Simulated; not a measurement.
# EuCo2P2 (I4/mmm): settings compared

Aim: see how the results for EuCo2P2 move with the level of theory and the settings. Levels: revPBE, BLYP, PBE. Tasks: relaxation of cell and atoms, single point.

Everything below comes from runs of the program. Logs are shortened: lines on timing, memory, paths and dates and some standing lists are left out, and cuts for length are marked.

## 1. Starting point

It takes space group I4/mmm (No. 139, tetragonal). Conventional cell: a = 3.782 Å, b = 3.782 Å, c = 10.870 Å, α = 90.00°, β = 90.00°, γ = 90.00°. Eu (site symmetry 4/mmm) has 8 P at 3.12 Å and 8 Co at 3.31 Å as nearest neighbours. Co (site symmetry -4m2) is surrounded by 4 P at 2.19 Å. Around P (site symmetry 4mm) lie 4 Co at 2.19 Å.

The cell is a database's computed one.

## 2. Relaxation of cell and atoms, revPBE, collinear spin, ferromagnetic start

input.yaml reads:

```yaml
crystal:
  lattice:
    - [-1.8907567861, 1.8907567861, 5.4349555715]
    - [1.8907567861, -1.8907567861, 5.4349555715]
    - [1.8907567861, 1.8907567861, -5.4349555715]
  atoms:
    - { symbol: Eu, position: [0.0, 0.0, 0.0], spin: 7.0 }
    - { symbol: Co, position: [0.25, 0.75, 0.5], spin: 2.0 }
    - { symbol: Co, position: [0.75, 0.25, 0.5], spin: 2.0 }
    - { symbol: P, position: [0.35210118, 0.35210118, 0.0] }
    - { symbol: P, position: [0.64789882, 0.64789882, 0.0] }
hamiltonian:
  xc: revpbe
  pseudopotentials: { kind: paw }
magnetization:
  spin_polarized: true
kpoints:
  mp_grid: { grid: [10, 10, 10] }
scf:
  occupations: { method: fermi_dirac, width: 0.05 }
output:
  forces: true
  stress: true
relax:
  f_tol: 0.01
  max_steps: 40
  cell: { stress_tol: 0.05 }
```

Potentials or basis: built-in PAW.

On the command line:

```
> dft run input.yaml --threads 2 --pin off --max-ram 5632MiB --backend cpu --events-out ev --progress --plain --runs-dir out
```

What it wrote:

```text
Warning: RAYON_NUM_THREADS=2 ignored (pool sized by the plan → 2); use --threads N
basis.fft_grid_basis auto: the FFT boxes are laid along the combinations [[1, 0, 1], [0, 1, 1], [0, 0, 1]] of the cell's own vectors, 3.782, 3.782 and 6.057 Å long. The dense box has 27×27×45 points. Along the cell's own vectors, as sized, it would have 45×45×45, 2.78 times as many. Of the 16 symmetry operations that the crystal satisfies within crystal.symmetry.tolerance (time reversal apart; of a slab, those that keep its plane) the dense box along the cell's own vectors carries 16, and the one as laid loses 12 of those. basis.fft_grid_basis: typed keeps the cell's own vectors: state it where this run's energies or levels are differenced outside the engine with another run's, or held beside a run that keeps those vectors.
Engine: dft, x86_64-unknown-linux-gnu
Pseudopotentials: kind: paw
Pseudopotential: Eu, paw, valence charge 17, recommended cutoff 420 eV (normal), Eu.paw
Pseudopotential: Co, paw, valence charge 17, recommended cutoff 420 eV (normal), Co.paw
Pseudopotential: P, paw, valence charge 5, recommended cutoff 420 eV (normal), P.paw
Functional definition: revPBE
  parameter kappa = 1.245
  parameter beta = 0.06672455060314922
  exchange = pbe_x(kappa = kappa, mu = beta*pi^2/3)
  correlation = pbe_c(beta = beta)
Crystal: 5 atoms, lattice volume = 77.719 Å³
Basis set: ecut = 420 eV, 1503 PW (Γ), FFT grids on a1+a3, a2+a3, a3, exchange–correlation on 54×54×90 points (8 copies of the dense FFT grid, shifted against one another)
Bands: 44, of which v1, the nominal top of the filled ones, is band 31 counted from 1 (30 counted from 0)
Symmetry: 16 space group operations
Space group: I4/mmm (ITA 139), of the structure as read, at distance tolerance 4.3e-5 Å
Magnetic group: BNS 139.531 (UNI 1191), of the structure as read, at distance tolerance 4.3e-5 Å
k-points: 102 of 1000
Non-local potential: Eu, projectors of the file, l = 0: 3, l = 1: 2, l = 2: 2, l = 3: 3
Non-local potential: Co, projectors of the file, l = 0: 3, l = 1: 2, l = 2: 3, l = 3: 1
Non-local potential: P, projectors of the file, l = 0: 2, l = 1: 2, l = 2: 2
PAW form: soft (Blöchl's): semilocal exchange-correlation on the pseudo side does not see the compensation charge
PAW frozen core: Eu, regenerated for the run's functional, and the local potential with it (the file was generated under x = pbe(κ = 0.804, μ = 0.2195149727645171), c = pbe(β = 0.06672455060314922))
PAW frozen core: Co, regenerated for the run's functional, and the local potential with it (the file was generated under x = pbe(κ = 0.804, μ = 0.2195149727645171), c = pbe(β = 0.06672455060314922))
PAW frozen core: P, regenerated for the run's functional, and the local potential with it (the file was generated under x = pbe(κ = 0.804, μ = 0.2195149727645171), c = pbe(β = 0.06672455060314922))
PAW one-centre angular grid: Eu, 590 points (default); XC on 64 Gauss nodes
PAW one-centre angular grid: Co, 590 points (default); XC on 64 Gauss nodes
PAW one-centre angular grid: P, 110 points (default); XC on 64 Gauss nodes
Initial density: superposition of atomic densities (chi_scale 0.1, normalization cell)
Starting moments: Σ|m| = 11 μB on 3 of 5 sites
Initial wavefunctions: pseudopotential atomic-orbital guess
Functional: x = revpbe(κ = 1.245, μ = 0.2195149727645171), c = pbe(β = 0.06672455060314922)
SCF iter   1: F=—  HF=-20550.215633 eV  |F-HF|=—  |Δ(HF+E_count)|=         —  Δρ=5.09e-2 (↑5.09e-2 ↓2.93e-2)  dr2=2.30e0  dr2_m=4.63e-1  M=9.756 μB ∫|m|=10.037 μB  β_m=0.30  ethr=3.10e-3  ⟨swp⟩=6.3  Hψ=37579  notcnv=0  defer=13
Mixer restart at iter 1: flushing history
preconditioner: auto → Kerker (q_TF=auto, 2.620 Å⁻¹)  [metal: Δε(μ)=0.003 eV  Ē_g=9.628 eV  σ=0.050 eV  W_gap=0.01  n_scr=32 (ndim 8)  ℏωp=27.6 eV  f_vac=0.000  D(μ)=7.42/eV (n_scr^D=102)]
[... 127 lines left out ...]
SCF 6 converged in 18 iterations: F = -20553.953236 eV  dr2 = 4.77e-11
relax step   6: F+E_penalty+E_count = -20553.95323574 eV  Δ(F+E_penalty+E_count) = -1.008e-3 eV  max|allowed force component| = 1.648e-3 eV/Å  Δτ_max = 0.0000 Å  P = -0.008 GPa  Ω = 79.400 Å³  stress off target by 3.64e-2 GPa  SCF on the basis re-selected at this cell (its energy is not comparable with the rows above)  (18 SCF iters)
basis re-selected at this cell: Δ(F+E_penalty+E_count) = -1.008e-3 eV, ΔP = +0.015 GPa vs the last step (what re-selecting the basis moved, of the pressure what is left beyond the Pulay correction that the steps carried, after the strain that the cell walked since its last selection, with what the two solves' SCF thresholds leave and, on support functions, any second-order correction that the steps lacked; it is no measure of the basis error at this ecutwfc). This SCF's stress stands 3.64e-2 GPa from its target on what of the cell is left free (relax.cell.stress_tol is 5.00e-2 GPa) and its largest allowed force component is 1.65e-3 eV/Å (relax.f_tol is 1.00e-2 eV/Å): within both
SCF converged after 18 iterations
Magnetization: 7.6864 μB (34.3432 up, 26.6568 down)
Absolute magnetization: 7.8699 μB (∫|ρ↑−ρ↓|, with the PAW one-centre terms)
Spin contamination: 0.0726 ħ² per cell (⟨S²⟩ above its minimum at these occupations)
Per-site moments (μB) at R_I (Å): [(6.688744970335474, 1.2870460112127897), (0.41233046939515205, 0.9165164476227641), (0.41233046939515205, 0.9165164476227641), (-0.02102302323263591, 0.9165164476227641), (-0.021023023232635885, 0.9165164476227643)]
Free energy (F): -20553.953236 eV
Harris-Foulkes:  -20553.953236 eV  (|F-HF|=4.73e-11)
Internal energy: -20553.918575 eV  (E = F + TS)
E sigma→0 (E₀):  -20553.935905 eV
Entropy (-TS):   -0.034661 eV (-6.932 meV/atom)
Fermi energy:    14.167517 eV
--- Per-component energies (eV) ---
  E_band       = -532.446566
  E_kinetic    = 1414.420004
  E_local      = -9923.111274  (includes V_loc(G=0)·N_el)
  E_nonlocal   = 1438.108322
  E_hartree    = 4246.104448
  E_xc         = -625.684783
  E_vxc        = -743.744117  (∫ρ·V_xc dr)
  E_paw        = -10572.953218  (= ΣΔE_a)
  E_vpaw       = -1210.329251  (= ΣTr[D̂ρ^β])
  E_aug_tail   = 0.000178  (compensation charges beyond the density's cutoff)
  E_ewald      = -6530.598278
  E_core_change = -0.203974  (= ΣΔE_core)
  E_smearing   = -0.034661  (= −TS)
  E_closure    = -0.000000  (closes the sum)
  Σ components = -20553.953236   (vs F -20553.953236, Δ=0.00e0)
--- Forces (eV/Å), atoms counted from 1 ---
  atom   1  Eu     0.00000000     0.00000000     0.00000000
  atom   2  Co     0.00000000    -0.00000000     0.00000000
  atom   3  Co    -0.00000000    -0.00000000     0.00000000
  atom   4  P     -0.00000000     0.00000000    -0.00164773
  atom   5  P     -0.00000000     0.00000000     0.00164773
  max |Σ_I F_I| component: 6.94e-18 eV/Å
--- Stress (GPa, compression-positive) ---
       -0.030833       0.000000       0.000000
        0.000000      -0.030833       0.000000
       -0.000000       0.000000       0.036394
  P = ⅓ Tr σ = -0.0084 GPa (-0.084 kbar)
--- Relaxed structure (5 steps of the walk, 5 accepted, 1 SCFs on fresh bases) ---
  F+E_penalty+E_count = -20553.95323574 eV   max|allowed force component| = 1.648e-3 eV/Å   (the final SCF, on the basis selected at the relaxed cell)
  cell:  # Å, volume = 79.4001 Å³
    - [-1.8893005000007017, 1.8893005000007017, 5.561079051186607]
    - [1.8893005000007017, -1.8893005000007017, 5.561079051186607]
    - [1.8893005000007017, 1.8893005000007017, -5.561079051186607]
  atoms:
    - { symbol: Eu, position: [-2.2741501018238337e-19, -2.2741501018238414e-19, -3.761071057374168e-34] }
    - { symbol: Co, position: [0.24999999999999997, 0.7500000000000001, 0.5000000000000001] }
    - { symbol: Co, position: [0.7500000000000001, 0.24999999999999997, 0.5000000000000001] }
    - { symbol: P, position: [0.35512995005843373, 0.35512995005843373, 5.462254605738446e-34] }
    - { symbol: P, position: [0.6448700499415663, 0.6448700499415663, 6.1120601013946e-34] }
```

Wall time 94 s (2 threads of AMD EPYC 9R14 (Zen 4), shared host); peak memory 1.1 GiB.

Results:

```
Free energy                            : -20553.9532 eV
Relaxed volume                         : 15.88 Å³/atom
Relaxed cell                           : a = 6.170 Å, b = 6.170 Å, c = 6.170 Å, α = 144.34°, β = 144.34°, γ = 51.32°
Space group after relaxing (to 0.05 Å) : I4/mmm (No. 139)
Energy gained by relaxing              : 9.0 meV/atom
Ionic steps                            : 6
Pressure after relaxing                : 0.0 GPa
Net moment                             : 7.69 μB per cell
Absolute moment                        : 7.87 μB per cell
Site moments                           : Eu +6.69; Co +0.41; P -0.02 μB
```

Step by step:
```csv
step,energy change (eV),largest force (eV/Å),volume (Å³)
1,0.0000,0.7100,77.72
2,-0.0347,0.3283,78.74
3,-0.0440,0.0137,79.23
4,-0.0440,0.0015,79.46
5,-0.0441,0.0013,79.40
6,-0.0451,0.0016,79.40
```

Final structure:
```
Eu Co P
1.0
    -1.88930    1.88930    5.56108
     1.88930   -1.88930    5.56108
     1.88930    1.88930   -5.56108
Eu Co P
1 2 2
Direct
  0.00000 0.00000 0.00000
  0.25000 0.75000 0.50000
  0.75000 0.25000 0.50000
  0.35513 0.35513 0.00000
  0.64487 0.64487 0.00000
```

Caveat: the plane-wave basis is chosen anew once the cell has moved, so the energies of steps on either side of that aren't comparable; spin-orbit coupling is left out, which moves the levels of the heavy elements; without U or exact exchange the f levels are misplaced, which can close gaps and shift moments and volumes; the PAW data sets come from PBE, with cores solved anew for the run's functional, which leaves a small shift of forces and pressure. The state reached can hang on the start; a lower one may exist.

## 3. Relaxation of cell and atoms, BLYP, collinear spin, ferromagnetic start

Changes to input.yaml since step 2:

```diff
@@ -12,3 +12,3 @@
 hamiltonian:
-  xc: revpbe
+  xc: blyp
   pseudopotentials: { kind: paw }
```

Potentials or basis: built-in PAW.

On the command line:

```
> dft run input.yaml --threads 2 --pin off --max-ram 5632MiB --backend cpu --events-out ev --progress --plain --runs-dir out
```

What it wrote:

```text
Warning: RAYON_NUM_THREADS=2 ignored (pool sized by the plan → 2); use --threads N
basis.fft_grid_basis auto: the FFT boxes are laid along the combinations [[1, 0, 1], [0, 1, 1], [0, 0, 1]] of the cell's own vectors, 3.782, 3.782 and 6.057 Å long. The dense box has 27×27×45 points. Along the cell's own vectors, as sized, it would have 45×45×45, 2.78 times as many. Of the 16 symmetry operations that the crystal satisfies within crystal.symmetry.tolerance (time reversal apart; of a slab, those that keep its plane) the dense box along the cell's own vectors carries 16, and the one as laid loses 12 of those. basis.fft_grid_basis: typed keeps the cell's own vectors: state it where this run's energies or levels are differenced outside the engine with another run's, or held beside a run that keeps those vectors.
[... 5 set-up lines as earlier in the session ...]
Functional definition: BLYP
  parameter beta = 0.0042
  parameter a = 0.04918
  parameter b = 0.132
  parameter c = 0.2533
  parameter d = 0.349
[... 257 lines left out ...]
  E_smearing   = -0.033766  (= −TS)
  E_closure    = -0.000000  (closes the sum)
  Σ components = -20579.561223   (vs F -20579.561223, Δ=0.00e0)
--- Forces (eV/Å), atoms counted from 1 ---
  atom   1  Eu     0.00000000     0.00000000     0.00000000
  atom   2  Co     0.00000000     0.00000000     0.00000000
  atom   3  Co     0.00000000     0.00000000     0.00000000
  atom   4  P     -0.00000000     0.00000000     0.00014531
  atom   5  P      0.00000000    -0.00000000    -0.00014531
  max |Σ_I F_I| component: 5.20e-18 eV/Å
--- Stress (GPa, compression-positive) ---
       -0.003643      -0.000000       0.000000
       -0.000000      -0.003643      -0.000000
        0.000000      -0.000000      -0.000973
  P = ⅓ Tr σ = -0.0028 GPa (-0.028 kbar)
--- Relaxed structure (8 steps of the walk, 8 accepted, 2 SCFs on fresh bases) ---
  F+E_penalty+E_count = -20579.56122349 eV   max|allowed force component| = 1.453e-4 eV/Å   (the final SCF, on the basis selected at the relaxed cell)
  cell:  # Å, volume = 83.9003 Å³
    - [-1.9066362961883285, 1.9066362961883285, 5.769892259812421]
    - [1.9066362961883285, -1.9066362961883285, 5.769892259812421]
    - [1.9066362961883285, 1.9066362961883285, -5.769892259812421]
  atoms:
    - { symbol: Eu, position: [-1.231831305154576e-19, -1.2318313051545757e-19, 4.123729424498599e-34] }
    - { symbol: Co, position: [0.24999999999999994, 0.75, 0.49999999999999994] }
    - { symbol: Co, position: [0.75, 0.24999999999999994, 0.49999999999999994] }
    - { symbol: P, position: [0.35196511678642817, 0.35196511678642817, 3.6538767095629293e-34] }
    - { symbol: P, position: [0.6480348832135717, 0.6480348832135717, 4.961917001752518e-34] }
```

Run time: 2.6 min. Hardware: 2 threads of AMD EPYC 9R14 (Zen 4), shared host; peak memory 1.1 GiB.

Results:

```yaml
Free_energy: -20579.5612 eV
Relaxed_volume: 16.78 Å³/atom
Relaxed_cell: a = 6.369 Å, b = 6.369 Å, c = 6.369 Å, α = 145.16°, β = 145.16°, γ = 50.10°
Space_group_after_relaxing_to_0.05_Å: I4/mmm (No. 139)
Energy_gained_by_relaxing: 32.9 meV/atom
Ionic_steps: 10
Pressure_after_relaxing: 0.0 GPa
Net_moment: 7.71 μB per cell
Absolute_moment: 7.85 μB per cell
Site_moments: Eu +6.75; Co +0.41; P -0.01 μB
```

Step by step:
```tsv
step	energy change (eV)	largest force (eV/Å)	volume (Å³)
1	0.0000	0.7608	77.72
2	-0.1287	0.6033	83.23
3	-0.1553	0.1056	83.68
4	-0.1566	0.0043	83.73
5	-0.1568	0.0062	83.68
6	-0.1569	0.0000	83.65
7	-0.1641	0.0016	83.65
8	-0.1643	0.0017	83.83
9	-0.1642	0.0002	83.90
10	-0.1644	0.0001	83.90
```

Final structure:
```xyz
5
Lattice="-1.9066 1.9066 5.7699 1.9066 -1.9066 5.7699 1.9066 1.9066 -5.7699" Properties=species:S:1:pos:R:3 pbc="T T T"
Eu    0.0000    0.0000    0.0000
Co    1.9066    0.0000    2.8849
Co    0.0000    1.9066    2.8849
P     0.0000    0.0000    4.0616
P     0.0000    0.0000    7.4782
```

Caveat: the plane-wave basis is chosen anew once the cell has moved, so the energies of steps on either side of that aren't comparable; spin-orbit coupling is left out, which moves the levels of the heavy elements; without U or exact exchange the f levels are misplaced, which can close gaps and shift moments and volumes; the PAW data sets come from PBE, with cores solved anew for the run's functional, which leaves a small shift of forces and pressure. The state reached can hang on the start; a lower one may exist.

## 4. Single point, PBE, collinear spin, ferromagnetic start

Changes to input.yaml since step 3:

```diff
@@ -12,3 +12,3 @@
 hamiltonian:
-  xc: blyp
+  xc: pbe
   pseudopotentials: { kind: paw }
@@ -19,3 +19,3 @@
 scf:
-  occupations: { method: fermi_dirac, width: 0.05 }
+  occupations: { method: gaussian, width: 0.012 }
 output:
@@ -23,5 +23,2 @@
   stress: true
-relax:
-  f_tol: 0.01
-  max_steps: 40
-  cell: { stress_tol: 0.05 }
+  eigenvalues: true
```

On the command line:

```
> dft run input.yaml --threads 2 --pin off --max-ram 5632MiB --backend cpu --events-out ev --progress --plain --runs-dir out
```

Wall time 27 s (2 threads of AMD EPYC 9R14 (Zen 4), shared host); peak memory 1 GiB.

Results (log left out):

| Quantity | Value |
| --- | --- |
| Free energy | -20534.7679 eV |
| Pressure | 1.3 GPa |
| Largest force | 0.629 eV/Å |
| Band gap on the k mesh | none (metal or under the smearing width) |
| Net moment | 7.78 μB per cell |
| Absolute moment | 7.96 μB per cell |
| Site moments | Eu +6.68; Co +0.46; P -0.02 μB |

Forces in eV/Å, atoms in the order of the input:
```
Eu   0.000  0.000  0.000
Co   0.000  0.000  0.000
Co   0.000  0.000  0.000
P    0.000  0.000  0.629
P    0.000  0.000 -0.629
```

Stress tensor (GPa, compression positive):
```
0.88 0.00 0.00
0.00 0.88 0.00
0.00 0.00 2.06
```

Levels at points of the mesh, in eV from the Fermi level:
Spin up:
```tsv
k point	band 32	band 33	band 34	band 35	band 36	band 37
(0.00, 0.00, 0.00)	-0.40	-0.35	-0.35	-0.30	2.22	2.22
(0.00, 0.00, -0.50)	-0.38	-0.38	-0.37	-0.35	-0.35	0.00
(0.00, -0.50, 0.00)	-0.35	-0.35	0.18	0.32	1.05	1.64
(-0.50, -0.50, -0.50)	-0.38	-0.15	-0.15	0.45	0.59	2.10
```
Spin down:
```tsv
k point	band 22	band 23	band 24	band 25	band 26	band 27	band 28	band 29	band 30	band 31
(0.00, 0.00, 0.00)	-1.37	-1.22	-1.04	-0.72	-0.72	0.17	0.51	2.14	2.14	3.41
(0.00, 0.00, -0.50)	-2.23	-2.09	-1.51	-1.14	-1.14	-1.06	-0.95	0.39	0.42	3.96
(0.00, -0.50, 0.00)	-1.95	-1.92	-1.90	-1.38	-1.23	0.69	0.83	0.91	1.71	3.40
(-0.50, -0.50, -0.50)	-1.82	-1.02	-0.55	-0.50	-0.50	0.17	0.43	1.42	2.46	2.46
```

Caveat: spin-orbit coupling is left out, which moves the levels of the heavy elements; without U or exact exchange the f levels are misplaced, which can close gaps and shift moments and volumes.

## 5. Overview

| task | level | cell | smearing | pressure (GPa) | moment (μB) | relaxed volume (Å³/atom) |
| --- | --- | --- | --- | --- | --- | --- |
| relaxation of cell and atoms | revPBE | relaxed | fermi-dirac 0.05 eV | 0.0 | 7.69 | 15.88 |
| relaxation of cell and atoms | BLYP | relaxed | fermi-dirac 0.05 eV | 0.0 | 7.71 | 16.78 |
| single point | PBE | as given | gaussian 0.012 eV | 1.3 | 7.78 | - |

Alike in all rows: potentials or basis built-in PAW; spin collinear, ferromagnetic start; k mesh 10 × 10 × 10; cutoff (eV) 420.

Caveats: spin-orbit coupling is left out, which moves the levels of the heavy elements; without U or exact exchange the f levels are misplaced, which can close gaps and shift moments and volumes; the plane-wave basis is chosen anew once the cell has moved, so the energies of steps on either side of that aren't comparable (some runs); the PAW data sets come from PBE, with cores solved anew for the run's functional, which leaves a small shift of forces and pressure (some runs).

Total energies depend on the potentials used, so only differences within one code and one set of settings carry meaning.
